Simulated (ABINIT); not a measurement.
# HgS (F-43m) in ABINIT: further runs

The runs below take HgS through single point, with HSE06, PBE.

Everything below comes from runs of ABINIT 10.8.3 (patched build). Logs are shortened: lines on timing, memory, paths and dates and some standing lists are left out, and cuts for length are marked. The log counts tension as positive stress, the text compression.

### Step 1. The crystal as given

It takes space group F-43m (No. 216, cubic). Conventional cell: a = 5.852 Å, b = 5.852 Å, c = 5.852 Å, α = 90.00°, β = 90.00°, γ = 90.00°. Hg (site symmetry -43m) has 4 S at 2.53 Å as nearest neighbours. Around S (site symmetry -43m) lie 4 Hg at 2.53 Å.

Measurements of this composition are mostly on another form, of space group No. 152.

### Step 2. Single point, HSE06

The input, run.abi:

```
# Pseudopotentials
pp_dirpath "./"
pseudos "80_Hg_20_1.9_2.5_pbe_n_v1.0.psp8, 16_S_6_1.8_1.9_pbe_n_v1.0.psp8"

# Structure
acell 3*1.0
rprim
     0.0000000000     5.5290551817     5.5290551817
     5.5290551817     0.0000000000     5.5290551817
     5.5290551817     5.5290551817     0.0000000000
ntypat 2
znucl 80 16
natom 2
typat 1 2
xred
     0.0000000000     0.0000000000     0.0000000000
     0.7500000000     0.7500000000     0.7500000000

# Plane-wave basis
ecut 22.0

# k points
kptopt 1
ngkpt 3 3 3
nshiftk 1
shiftk 0.0 0.0 0.0

# Exchange and correlation
ixc -428
hyb_mixing_sr 0.15

# Bands and occupations
nband 17
occopt 3
tsmear 0.05 eV

# SCF cycle
nstep 60
toldfe 1.0e-7

# Output
iomode 3
prtwf 0
prteig 0
prtebands 0
enunit 1
prtden 1
prtvha 1
prtvclmb 1
prtpot 1
prtelf 1
```

Potentials or basis: SPMS NC PBE v1.0.

Launch:

```bash
> mpirun --bind-to none -np 4 abinit run.abi > log 2>&1
```

run.abo:

```text
.Version 10.8.3 of ABINIT
 Symmetries : space group F-4 3 m (#216); Bravais cF (face-center cubic)
================================================================================
 Values of the parameters that define the memory need of the present run
     intxc =       0    ionmov =       0      iscf =       7    lmnmax =       7
     lnmax =       7     mgfft =      36  mpssoang =       4    mqgrid =    3001
     natom =       2  nloc_mem =       1    nspden =       1   nspinor =       1
    nsppol =       1      nsym =      24    n1xccc =    2501    ntypat =       2
    occopt =       3   xclevel =       2
       mpw =        1687          nfft =       46656          nkpt =           4
================================================================================
================================================================================

--------------------------------------------------------------------------------
------------- Echo of variables that govern the present computation ------------
--------------------------------------------------------------------------------
 -outvars: echo values of preprocessed input variables --------
            acell      1.0000000000E+00  1.0000000000E+00  1.0000000000E+00 Bohr
              amu      2.00590000E+02  3.20660000E+01
             ecut      2.20000000E+01 Hartree
           enunit           1
   hyb_mixing_sr       1.5000000000E-01
              ixc        -428
         kptrlatt        3    0    0      0    3    0      0    0    3
          kptrlen      2.34577945E+01
            natom           2
            nband          17
          nbandhf          17
            ngfft          36      36      36
             nkpt           4
           nkpthf          27
            nstep          60
             nsym          24
           ntypat           2
           occopt           3
        prtebands           0
           prteig           0
           prtelf           1
           prtpot           1
         prtvclmb           1
           prtvha           1
            prtwf           0
            rprim      0.0000000000E+00  5.5290551817E+00  5.5290551817E+00
                       5.5290551817E+00  0.0000000000E+00  5.5290551817E+00
                       5.5290551817E+00  5.5290551817E+00  0.0000000000E+00
          spgroup         216
           toldfe      1.00000000E-07 Hartree
           tsmear      1.83746611E-03 Hartree
            typat      1  2
          usefock           1
           xangst      0.0000000000E+00  0.0000000000E+00  0.0000000000E+00
                       4.3887749970E+00  4.3887749970E+00  4.3887749970E+00
            xcart      0.0000000000E+00  0.0000000000E+00  0.0000000000E+00
                       8.2935827725E+00  8.2935827725E+00  8.2935827725E+00
             xred      0.0000000000E+00  0.0000000000E+00  0.0000000000E+00
                       7.5000000000E-01  7.5000000000E-01  7.5000000000E-01
            znucl       80.00000   16.00000

================================================================================

 chkinp: Checking input parameters for consistency.

================================================================================
== DATASET  1 ==================================================================

--- !DatasetInfo
iteration_state: {dtset: 1, }
dimensions: {natom: 2, nkpt: 4, mband: 17, nsppol: 1, nspinor: 1, nspden: 1, mpw: 1687, }
cutoff_energies: {ecut:  22.0, pawecutdg:  -1.0, }
electrons: {nelect:   2.60000000E+01, charge:   0.00000000E+00, occopt:   3.00000000E+00, tsmear:   1.83746611E-03, }
meta: {optdriver: 0, ionmov: 0, optcell: 0, iscf: 7, paral_kgb: 0, }
...

 Real(R)+Recip(G) space primitive vectors, cartesian coordinates (Bohr,Bohr^-1):
 R(1)=  0.0000000  5.5290552  5.5290552  G(1)= -0.0904314  0.0904314  0.0904314
 R(2)=  5.5290552  0.0000000  5.5290552  G(2)=  0.0904314 -0.0904314  0.0904314
 R(3)=  5.5290552  5.5290552  0.0000000  G(3)=  0.0904314  0.0904314 -0.0904314
 Unit cell volume ucvol=  3.3805142E+02 bohr^3
 Angles (23,13,12)=  6.00000000E+01  6.00000000E+01  6.00000000E+01 degrees

 getcut: wavevector=  0.0000  0.0000  0.0000  ngfft=  36  36  36
         ecut(hartree)=     22.000   => boxcut(ratio)=   2.18052

--- Pseudopotential description ------------------------------------------------
- pspini: atom type   1  psp file is ./80_Hg_20_1.9_2.5_pbe_n_v1.0.psp8
    8   11    3    4       600   0.00000      pspcod,pspxc,lmax,lloc,mmax,r2well
    5.99000000000000    5.00000000000000    0.00000000000000   rchrg,fchrg,qchrg
     nproj     2     2     2     1
     extension_switch     1

- pspini: atom type   2  psp file is ./16_S_6_1.8_1.9_pbe_n_v1.0.psp8
    8   11    2    4       600   0.00000      pspcod,pspxc,lmax,lloc,mmax,r2well
    5.99000000000000    6.00000000000000    0.00000000000000   rchrg,fchrg,qchrg
     nproj     2     2     2
     extension_switch     1

   1.29052639E+03                                ecore*ucvol(ha*bohr**3)
--------------------------------------------------------------------------------

================================================================================

--- !BeginCycle
iteration_state: {dtset: 1, }
solver: {iscf: 7, nstep: 60, nline: 4, wfoptalg: 0, }
tolerances: {toldfe: 1.00E-07, }
...

     iter   Etot(hartree)      deltaE(h)  residm     vres2
 ETOT  1  -172.33368274510    -1.723E+02 6.445E-02 3.635E+02
 ETOT  2  -174.32086553353    -1.987E+00 4.046E-03 2.847E+02
 ETOT  3  -174.39610089665    -7.524E-02 9.433E-04 3.774E+01
 ETOT  4  -174.40682759127    -1.073E-02 2.685E-04 1.359E+00
 ETOT  5  -174.40747353149    -6.459E-04 7.750E-05 3.180E-02
 ETOT  6  -174.40748897654    -1.545E-05 2.543E-05 4.674E-03
 ETOT  7  -174.40748734815     1.628E-06 1.202E-05 4.381E-04
 ETOT  8  -174.40748589052     1.458E-06 4.712E-06 2.720E-05
 ETOT  9  -174.40748498694     9.036E-07 2.042E-06 7.641E-07
 ETOT 10  -174.40748448756     4.994E-07 8.582E-07 1.032E-07
 ETOT 11  -174.40748423967     2.479E-07 3.665E-07 9.873E-08
 ETOT 12  -174.40748406942     1.703E-07 1.572E-07 4.219E-08
 ETOT 13  -174.40748396464     1.048E-07 6.643E-08 6.193E-08
 ETOT 14  -174.40748397183    -7.195E-09 2.898E-08 9.404E-08
 ETOT 15  -174.40748394246     2.937E-08 1.213E-08 1.111E-07

 At SCF step   15, etot is converged :
  for the second time, diff in etot=  2.937E-08 < toldfe=  1.000E-07

 Compute ELF
--------------------------------------------------------------------------------

 Compute kinetic energy density

 Compute gradient of the electron density
 Electron Localization Function (ELF) [min:0;max:1]
)     Maximum=    8.8124E-01  at reduced coord.    0.8056    0.8333    0.8333
)     Minimum=    8.9767E-06  at reduced coord.    0.7500    0.7500    0.7500
   Integrated=    9.8463E+01

--------------------------------------------------------------------------------
 End of ELF section

 Cartesian components of stress tensor (hartree/bohr^3)
  sigma(1 1)= -1.25249580E-04  sigma(3 2)=  0.00000000E+00
  sigma(2 2)= -1.25249580E-04  sigma(3 1)=  0.00000000E+00
  sigma(3 3)= -1.25249580E-04  sigma(2 1)=  0.00000000E+00

--- !ResultsGS
iteration_state: {dtset: 1, }
comment   : Summary of ground state results
lattice_vectors:
- [  0.0000000,   5.5290552,   5.5290552, ]
- [  5.5290552,   0.0000000,   5.5290552, ]
- [  5.5290552,   5.5290552,   0.0000000, ]
lattice_lengths: [   7.81926,    7.81926,    7.81926, ]
lattice_angles: [ 60.000,  60.000,  60.000, ] # degrees, (23, 13, 12)
lattice_volume:   3.3805142E+02
convergence: {deltae:  2.937E-08, res2:  1.111E-07, residm:  1.213E-08, diffor: null, }
etotal    :  -1.74407484E+02
entropy   :   0.00000000E+00
fermie    :   1.55249191E-01
cartesian_stress_tensor: # hartree/bohr^3
- [ -1.25249580E-04,   0.00000000E+00,   0.00000000E+00, ]
- [  0.00000000E+00,  -1.25249580E-04,   0.00000000E+00, ]
- [  0.00000000E+00,   0.00000000E+00,  -1.25249580E-04, ]
pressure_GPa:   3.6850E+00
xred      :
- [  0.0000E+00,   0.0000E+00,   0.0000E+00, Hg]
- [  7.5000E-01,   7.5000E-01,   7.5000E-01,  S]
cartesian_forces: # hartree/bohr
- [  1.55839731E-27,   1.55839731E-27,  -4.67519193E-27, ]
- [ -1.55839731E-27,  -1.55839731E-27,   4.67519193E-27, ]
force_length_stats: {min:   5.16861915E-27, max:   5.16861915E-27, mean:   5.16861915E-27, }
...

 Integrated electronic density in atomic spheres:
 ------------------------------------------------
 Atom  Sphere_radius  Integrated_density
    1        2.00000         16.47958020
    2        2.00000          3.86237973
================================================================================

 ----iterations are completed or convergence reached----

 Mean square residual over all n,k,spin=   17.839E-11; max=  12.130E-09
 reduced coordinates (array xred) for    2 atoms
       0.000000000000      0.000000000000      0.000000000000
       0.750000000000      0.750000000000      0.750000000000
 rms dE/dt=  2.4371E-26; max dE/dt=  3.4466E-26; dE/dt below (all hartree)
    1       0.000000000000      0.000000000000      0.000000000000
    2      -0.000000000000     -0.000000000000      0.000000000000

 cartesian coordinates (angstrom) at end:
    1      0.00000000000000     0.00000000000000     0.00000000000000
    2      4.38877499699378     4.38877499699378     4.38877499699378

 cartesian forces (hartree/bohr) at end:
    1      0.00000000000000     0.00000000000000    -0.00000000000000
    2     -0.00000000000000    -0.00000000000000     0.00000000000000
 frms,max,avg= 2.9841037E-27 4.6751919E-27   0.000E+00  0.000E+00  0.000E+00 h/b

 cartesian forces (eV/Angstrom) at end:
    1      0.00000000000000     0.00000000000000    -0.00000000000000
    2     -0.00000000000000    -0.00000000000000     0.00000000000000
 frms,max,avg= 1.5344878E-25 2.4040803E-25   0.000E+00  0.000E+00  0.000E+00 e/A
 length scales=  1.000000000000  1.000000000000  1.000000000000 bohr
              =  0.529177210544  0.529177210544  0.529177210544 angstroms
 Fermi (or HOMO) energy (eV) =   4.22455   Average Vxc (eV)=  -8.72800
 Eigenvalues (   eV  ) for nkpt=   4  k points:
 kpt#   1, nband= 17, wtk=  0.03704, kpt=  0.0000  0.0000  0.0000 (reduced coord)
-113.23752  -60.57668  -60.57668  -60.57668   -9.87722   -3.48558   -3.48558   -3.48558
  -2.55693   -2.55693    4.03468    4.18822    4.18823    4.18825   10.73754   10.73754
  10.73754
 prteigrs : prtvol=0 or 1, do not print more k-points.

--- !EnergyTerms
iteration_state     : {dtset: 1, }
comment             : Components of total free energy in Hartree
kinetic             :  4.95575623901801E+01
hartree             :  5.12888630781513E+01
xc                  : -2.69834721592979E+01
Ewald energy        : -9.90885614767253E+01
psp_core            :  3.81754462800591E+00
local_psp           : -1.44788366737356E+02
non_local_psp+x     : -8.21078151895522E+00
internal            : -1.74407211795997E+02
'-kT*entropy'       : -2.72146462058550E-04
total_energy        : -1.74407483942459E+02
...

--- !EnergyTermsDC
iteration_state     : {dtset: 1, }
comment             : '"Double-counting" decomposition of free energy'
band_energy         : -2.30599053834174E+01
Ewald energy        : -9.90885614767253E+01
psp_core            :  3.81754462800591E+00
xc_dc               : -5.60762759862694E+01
internal            : -1.74407198218406E+02
'-kT*entropy'       : -2.72146462058550E-04
total_energy_dc     : -1.74407470364868E+02
...

 Cartesian components of stress tensor (hartree/bohr^3)
  sigma(1 1)= -1.25249580E-04  sigma(3 2)=  0.00000000E+00
  sigma(2 2)= -1.25249580E-04  sigma(3 1)=  0.00000000E+00
  sigma(3 3)= -1.25249580E-04  sigma(2 1)=  0.00000000E+00

-Cartesian components of stress tensor (GPa)         [Pressure=  3.6850E+00 GPa]
- sigma(1 1)= -3.68496987E+00  sigma(3 2)=  0.00000000E+00
- sigma(2 2)= -3.68496987E+00  sigma(3 1)=  0.00000000E+00
- sigma(3 3)= -3.68496987E+00  sigma(2 1)=  0.00000000E+00

== END DATASET(S) ==============================================================
================================================================================

 -outvars: echo values of variables after computation  --------
            acell      1.0000000000E+00  1.0000000000E+00  1.0000000000E+00 Bohr
           etotal     -1.7440748394E+02
            fcart      1.5583973086E-27  1.5583973086E-27 -4.6751919257E-27
                      -1.5583973086E-27 -1.5583973086E-27  4.6751919257E-27
            rprim      0.0000000000E+00  5.5290551817E+00  5.5290551817E+00
                       5.5290551817E+00  0.0000000000E+00  5.5290551817E+00
                       5.5290551817E+00  5.5290551817E+00  0.0000000000E+00
           strten     -1.2524958011E-04 -1.2524958011E-04 -1.2524958011E-04
                       0.0000000000E+00  0.0000000000E+00  0.0000000000E+00
           xangst      0.0000000000E+00  0.0000000000E+00  0.0000000000E+00
                       4.3887749970E+00  4.3887749970E+00  4.3887749970E+00
             xred      0.0000000000E+00  0.0000000000E+00  0.0000000000E+00
                       7.5000000000E-01  7.5000000000E-01  7.5000000000E-01
 Calculation completed.
```

Wall time 2.3 min (4 MPI ranks of Arm Neoverse V2, shared host); peak memory 0.32 GiB.

Results:

* Free energy: -4745.8694 eV
* Pressure: 3.7 GPa
* Band gap on the k mesh: none (metal or under the smearing width)
* Valence electrons inside the program's atomic spheres: Hg 16.48; S 3.86

Levels at points of the mesh, in eV from the Fermi level:
| k point | band 10 | band 11 | band 12 | band 13 | band 14 | band 15 | band 16 | band 17 |
| --- | --- | --- | --- | --- | --- | --- | --- | --- |
| (0.00, 0.00, 0.00) | -6.78 | -0.19 | -0.04 | -0.04 | -0.04 | 6.51 | 6.51 | 6.51 |

Caveat: the k mesh is coarse (spacing up to 0.62 Å⁻¹), so the values aren't converged, least of all with exact exchange; exact exchange is summed on a coarse mesh, which widens gaps by tenths of an eV; Libxc's HSE differs a little from that of other programs; the potentials were made for another functional, which shifts forces and pressure. The run has no spin-orbit coupling, so splittings on Hg are missing.

### Step 3. Single point, HSE06

Changes to run.abi since step 2:

```diff
@@ -29,3 +29,3 @@
 ixc -428
-hyb_mixing_sr 0.15
+hyb_mixing_sr 0.35
```

Potentials or basis: SPMS NC PBE v1.0.

Launch:

```bash
> mpirun --bind-to none -np 4 abinit run.abi > log 2>&1
```

Wall time 2.4 min (4 MPI ranks of Arm Neoverse V2, shared host); peak memory 0.32 GiB.

It converged, with:

```
Free energy                                           : -4745.5959 eV
Pressure                                              : 1.3 GPa
Band gap on the k mesh                                : 0.71 eV, direct
Valence electrons inside the program's atomic spheres : Hg 16.49; S 3.87
```

Levels at points of the mesh, in eV from the valence-band top:
| k point | band 10 | band 11 | band 12 | band 13 | band 14 | band 15 | band 16 | band 17 |
| --- | --- | --- | --- | --- | --- | --- | --- | --- |
| (0.00, 0.00, 0.00) | -7.37 | 0.00 | 0.00 | 0.00 | 0.71 | 7.41 | 7.41 | 7.41 |

Caveat: the k mesh is coarse (spacing up to 0.62 Å⁻¹), so the values aren't converged, least of all with exact exchange; exact exchange is summed on a coarse mesh, which widens gaps by tenths of an eV; Libxc's HSE differs a little from that of other programs; the potentials were made for another functional, which shifts forces and pressure; spin-orbit coupling is left out, which moves the levels of the heavy elements.

### Step 4. Single point, HSE06

Changes to run.abi since step 3:

```diff
@@ -29,3 +29,3 @@
 ixc -428
-hyb_mixing_sr 0.35
+hyb_mixing_sr 0.5
```

Launch:

```bash
> mpirun --bind-to none -np 4 abinit run.abi > log 2>&1
```

Wall time 3.3 min (4 MPI ranks of Arm Neoverse V2, shared host); peak memory 0.32 GiB.

The run converged. Its results:

- Free energy: -4745.4374 eV
- Pressure: -0.3 GPa
- Band gap on the k mesh: 1.31 eV, direct
- Valence electrons inside the program's atomic spheres: Hg 16.50; S 3.87

Levels at points of the mesh, in eV from the valence-band top:
```tsv
k point	band 11	band 12	band 13	band 14	band 15	band 16
(0.00, 0.00, 0.00)	0.00	0.00	0.00	1.31	8.08	8.08
```

Caveat: the k mesh is coarse (spacing up to 0.62 Å⁻¹), so the values aren't converged, least of all with exact exchange; exact exchange is summed on a coarse mesh, which widens gaps by tenths of an eV; Libxc's HSE differs a little from that of other programs; the potentials were made for another functional, which shifts forces and pressure; spin-orbit coupling is left out, which moves the levels of the heavy elements.

### Step 5. Single point, PBE

The input, run.abi:

```
# Pseudopotentials
pp_dirpath "./"
pseudos "Hg.upf, S.upf"

# Structure
acell 4.1377767515 4.1377767515 4.1377767515 Angstrom
rprim
     0.0000000000     0.7071067812     0.7071067812
     0.7071067812     0.0000000000     0.7071067812
     0.7071067812     0.7071067812     0.0000000000
ntypat 2
znucl 80 16
natom 2
typat 1 2
xred
     0.0000000000     0.0000000000     0.0000000000
     0.7500000000     0.7500000000     0.7500000000

# Plane-wave basis
ecut 30.0

# k points
kptopt 1
ngkpt 6 6 6
nshiftk 1
shiftk 0.0 0.0 0.0

# Exchange and correlation
ixc 11

# Bands and occupations
nband 17
occopt 3
tsmear 0.05 eV

# SCF cycle
nstep 100
tolvrs 1.0e-10

# Output
iomode 3
prtwf 0
prteig 0
prtebands 0
enunit 2
prtvol 2
prtden 1
prtvha 1
prtvclmb 1
prtpot 1
prtelf 1
```

Potentials or basis: PseudoDojo NC SR PBE v0.4.1 standard.

Launch:

```bash
> mpirun --bind-to none -np 4 abinit run.abi > log 2>&1
```

Run time: 8.3 s. Hardware: 4 MPI ranks of Arm Neoverse V1, shared host; peak memory 0.28 GiB.

Results (log left out):

```yaml
Free_energy: -4834.5266 eV
Pressure: 4.0 GPa
Band_gap_on_the_k_mesh: none (metal or under the smearing width)
Valence_electrons_inside_the_program's_atomic_spheres: Hg 16.52; S 3.87
```

Levels at points of the mesh, in eV from the Fermi level:
```tsv
k point	band 11	band 12	band 13	band 14	band 15	band 16
(0.00, 0.00, 0.00)	-0.49	-0.04	-0.04	-0.04	5.96	5.96
(0.50, 0.00, 0.00)	-5.56	-1.02	-1.02	1.56	6.71	6.71
(0.50, 0.50, 0.00)	-4.90	-2.37	-2.37	3.19	3.40	8.47
```

### Step 6. Summary

| level | potentials or basis | k mesh | cutoff (eV) | share of exact exchange | most SCF steps | mesh quality | gap on the mesh (eV) | pressure (GPa) |
| --- | --- | --- | --- | --- | --- | --- | --- | --- |
| HSE06 | SPMS NC PBE v1.0 | 3 × 3 × 3 | 599 | 0.15 | 60 | coarse | none | 3.7 |
| HSE06 | SPMS NC PBE v1.0 | 3 × 3 × 3 | 599 | 0.35 | 60 | coarse | 0.71 | 1.3 |
| HSE06 | SPMS NC PBE v1.0 | 3 × 3 × 3 | 599 | 0.5 | 60 | coarse | 1.31 | -0.3 |
| PBE | PseudoDojo NC SR PBE v0.4.1 standard | 6 × 6 × 6 | 816 | - | - | not flagged | none | 4.0 |

Alike in all rows: task single point; no spin polarisation; cell as given; smearing fermi-dirac 0.05 eV.

Caveats: some runs use coarse meshes; exact exchange is summed on a coarse mesh, which widens gaps by tenths of an eV (some runs); Libxc's HSE differs a little from that of other programs (some runs); the potentials were made for another functional, which shifts forces and pressure (some runs); spin-orbit coupling is left out, which moves the levels of the heavy elements (some runs).

Absolute energies hang on the potentials; compare differences alone.
